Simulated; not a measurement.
The calculation used DFT PBE+D3(BJ), scalar-relativistic, plane waves, PAW. All cells share a 420 eV cutoff and Γ-centred k meshes spaced at most about 0.3 Å⁻¹ (about 0.25 or finer for metals, 2π included). No spin polarisation.

Each guess is relaxed in cell and atoms at zero pressure, on a coarse mesh first where it starts far from rest and then on a converged one. The steps can't lower the symmetry of the start, but it can rise. Energies are static (0 K, no zero-point motion).

Two unrelaxed guesses for InAs:

A.

```
CELL_PARAMETERS angstrom
4.31133 0.00000 0.00000
-2.15567 3.73372 0.00000
0.00000 0.00000 3.78000
ATOMIC_POSITIONS crystal
In 0.33333 0.66667 0.00000
As 0.00000 0.00000 0.00000
```

B.

```
CELL_PARAMETERS angstrom
4.31133 0.00000 0.00000
-2.15567 3.73372 0.00000
0.00000 0.00000 7.56000
ATOMIC_POSITIONS crystal
In 0.00000 0.00000 0.75000
In 0.00000 0.00000 0.25000
As 0.66667 0.33333 0.75000
As 0.33333 0.66667 0.25000
```

Question: Which guess leads to the lower structure, and by how much?

Answer: A ends lower, by 100 meV/atom. A: P-6m2 at 30.4 Å³/atom → P-6m2 at 28.2 Å³/atom; B: P6_3/mmc at 30.4 Å³/atom → P6_3/mmc at 29.2 Å³/atom. Counting As atoms around In (those within 1.25 times the shortest such distance or 1.15 times the sum of covalent radii), the end of A and the end of B both have In 3. End of A. Conventional cell: a = 4.731 Å, c = 2.911 Å. Around In lie 3 As at 2.73 Å and 2 In at 2.91 Å; around As lie 3 In at 2.73 Å and 2 As at 2.91 Å. End of B. Conventional cell: a = 4.453 Å, c = 6.795 Å. In is surrounded by 3 As at 2.57 Å; around As lie 3 In at 2.57 Å.

Ends held by symmetry can be saddle points. Neither end is the lowest form computed: that has the zinc blende type, space group F-43m (No. 216), is reached from a cell as deposited in COD and lies 0.39 eV/atom below the better end. Even the lowest of the cells shown lies +0.22 eV/atom against the elements. Some structure types and database cells were kept out of the candidates from the start, so a known form may be missing.
